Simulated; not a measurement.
Working through a single point of PbI₂ (distorted cell)

Program: the Python package of the program (0.2.0).

At the Python prompt:
```pycon
>>> import dft as az
>>> from ase.data import atomic_numbers
>>> import numpy as np
>>> from pymatgen.core import Structure
>>> import spglib
>>> lattice = az.Lattice.of(
...     (4.555, 0.0, 0.0),
...     (-2.2775, 3.94475, 0.0),
...     (0.0, 0.0, 6.977),
... )
>>> sites = [
...     ('Pb', (0.97604, 0.98532, 0.99879)),
...     ('I', (0.35779, 0.67098, 0.2437)),
...     ('I', (0.6795, 0.33659, 0.72694)),
... ]
>>> cell = az.Crystal(lattice=lattice)
>>> for symbol, position in sites:
...     cell = cell.atom(symbol, position)
...
>>> [site.symbol for site in cell.resolved().sites]
['Pb', 'I', 'I']
>>> # settings of the run
>>> calc = (
...     cell.calculation()
...     .basis(550)  # cutoff of the orbital basis
...     .kpoints(3, 3, 2)  # the mesh must be finer for metals
...     .occupations('methfessel_paxton', width=0.01)  # the run then minimises F = E - TS
...     .cutoff_correction(756)
...     .band_table()
... )
>>> planned = calc.session().plan(threads=1)
>>> facts = planned.describe()
>>> print('plan:', facts['n_bands'], 'bands,', len(facts['kpoints_frac']), 'k-points, plane waves', facts['n_pw_range'], 'grid', facts['fft_dense'])
plan: 29 bands, 10 k-points, plane waves [3609, 3687] grid [36, 36, 54]
>>> out = planned.execute()

>>> summary = out.report
>>> out.unlabelled_reasons
['no_forces']
>>> n_atoms = len(summary['lattice']['sites'])
>>> print('F =', round(summary['free_energy_ev'], 4), 'eV for', n_atoms, 'atoms')
F = -26934.0838 eV for 3 atoms
>>> print('E(sigma -> 0) =', round(summary['energy_sigma0_ev'], 4), 'eV, TS =', round(summary['entropy_ts_ev'], 5), 'eV')
E(sigma -> 0) = -26934.0838 eV, TS = 0.0 eV
>>> print('closed by', summary['closed_by'], 'after', summary['n_iterations'], 'iterations')
closed by deck_thresholds after 6 iterations
>>> # estimate of what a larger basis would gain, without a second SCF
>>> estimate = summary.get('cutoff_correction')
>>> if estimate:
...     print('towards {} eV the energy would change by {:.2f} meV/atom'.format(estimate['reference_ecutwfc_ev'], 1000 * estimate['energy_ev'] / len(out.lattice.sites)))
...
towards 756.0 eV the energy would change by -0.10 meV/atom
>>> print(calc.to_yaml())
crystal:
  lattice:
    - [4.555, 0.0, 0.0]
    - [-2.2775, 3.94475, 0.0]
    - [0.0, 0.0, 6.977]
  atoms:
    - { symbol: Pb, position: [0.97604, 0.98532, 0.99879] }
    - { symbol: I, position: [0.35779, 0.67098, 0.2437] }
    - { symbol: I, position: [0.6795, 0.33659, 0.72694] }
basis:
  ecutwfc: 550.0
kpoints:
  mp_grid:
    grid: [3, 3, 2]
scf:
  occupations:
    method: methfessel_paxton
    width: 0.01
output:
  cutoff_correction: 756.0
  eigenvalues: true
>>> # the band energy is the weighted sum of filled levels
>>> eps, occ = np.array(summary['eigenvalues_ev']), np.array(summary['occupations'])
>>> wk = np.tile(summary['kweights'], len(eps) // len(summary['kweights']))
>>> print(f'sum of w f eps = {wk @ (eps * occ).sum(axis=1):.4f} eV, reported band energy {summary["components"]["e_band"]:.4f} eV')
sum of w f eps = -871.6134 eV, reported band energy -871.6134 eV
>>> spg_cell = (out.lattice.cell_ang, [s.position_frac for s in out.lattice.sites], [atomic_numbers[s.symbol] for s in out.lattice.sites])
>>> # the group found depends on the tolerance
>>> for tolerance in (1e-5, 1e-3, 1e-1):
...     print(f'symprec {tolerance:g} A: {spglib.get_spacegroup(spg_cell, symprec=tolerance)}')
...
symprec 1e-05 A: P1 (1)
symprec 0.001 A: P1 (1)
symprec 0.1 A: Cm (8)
>>> print('operations used by the run:', summary['n_symmetry_ops'])
operations used by the run: 1
>>> final = Structure(out.lattice.cell_ang, [s.symbol for s in out.lattice.sites], [s.position_frac for s in out.lattice.sites])
>>> # count neighbours out to a fixed multiple of the shortest distance
>>> for index, (site, neighbours) in enumerate(zip(final, final.get_all_neighbors(5.5))):
...     first = min(n.nn_distance for n in neighbours)
...     shell = [n for n in neighbours if n.nn_distance < 1.15 * first]
...     mean = sum(n.nn_distance for n in shell) / len(shell)
...     print(f'atom {index} {site.specie.symbol}: {len(shell)} neighbours within 1.15 of the shortest distance, mean {mean:.3f} A')
...
atom 0 Pb: 6 neighbours within 1.15 of the shortest distance, mean 3.192 A
atom 1 I: 3 neighbours within 1.15 of the shortest distance, mean 3.140 A
atom 2 I: 3 neighbours within 1.15 of the shortest distance, mean 3.245 A
```

Reading the output:
- Total energies depend on the potentials; only differences at equal settings carry meaning.
- The computed bands are complete only to about 4.4 eV above the Fermi level.
- The k-point mesh is coarse, and energy and stress weren't tested for convergence.
- No functional is typed, so the default, PBE, holds.
- The cell is a database structure, distorted on purpose.
- Levels are Kohn-Sham eigenvalues on this mesh, without spin-orbit coupling.
- Finished in 3.7 s on 1 thread of Arm Neoverse V2, on a shared host, peak memory 0.44 GiB.

(Lines on the test bed's own set-up are left out of the output.)
